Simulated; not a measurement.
**Ti2Ag under changes of volume**

One of the cells (17.095 Å³/atom); the others are scaled copies at fixed shape and fractional positions:

```xyz
3
Lattice="-1.4727 1.4727 5.9120 1.4727 -1.4727 5.9120 1.4727 1.4727 -5.9120" Properties=species:S:1:pos:R:3 pbc="T T T"
Ag    0.0000    0.0000    0.0000
Ti    0.0000    0.0000    7.9399
Ti    0.0000    0.0000    3.8840
```

The cell comes from a database or a generator and needn't be the stable form of this composition.

- Program: an electronic-structure code
- Functional: PBEsol
- Potentials or basis: built-in PAW
- Cutoff: 420 eV (not typed: the program's choice for these potentials)
- k mesh: 13 × 13 × 13
- Occupations: fermi-dirac, width 0.05 eV
- Spin: no spin polarisation

```csv
volume (Å³/atom),energy over the lowest point (meV/atom),pressure (GPa),largest force (eV/Å)
16.070,7.04,4.5,0.125
16.412,0.54,1.6,0.083
16.753,0.00,-1.0,0.041
17.095,?,?,?
17.437,14.42,-5.5,0.043
17.779,28.34,-7.4,0.085
18.121,46.11,-9.1,0.127
```

Problem. What does the run at 17.095 Å³/atom give?

Solution. Energy over the lowest point 4.81 meV/atom; pressure -3.4 GPa; largest force 0.001 eV/Å.

Worked out: A Birch-Murnaghan fit of order 3 (a polynomial in V^(-2/3)) to the other rows has its minimum at 16.61 Å³/atom with B0 = V·E''(V) = 127 GPa and B' = 4.3 at fixed shape and positions, which overstates the stiffness. It gives 4.81 meV/atom at 17.095 Å³/atom, against the run's 4.81, and -dE/dV = -3.4 GPa, against -3.4.

Energies are extrapolated to zero smearing.

Caveats: the PAW data sets come from PBE, with cores solved anew for the run's functional, which leaves a small shift of forces and pressure.

Timing: 7 timed runs behind this (PBEsol single point; inputs of 3 atoms) took 8.7 to 15 s of wall time each (median 13 s), on one thread of Intel Xeon at 2.3 GHz. Launch command: `dft run input.yaml --threads 1 --pin off --max-ram 3584MiB --backend cpu --events-out ev --progress --plain --runs-dir out`. The hosts were shared, and the program was a development build.
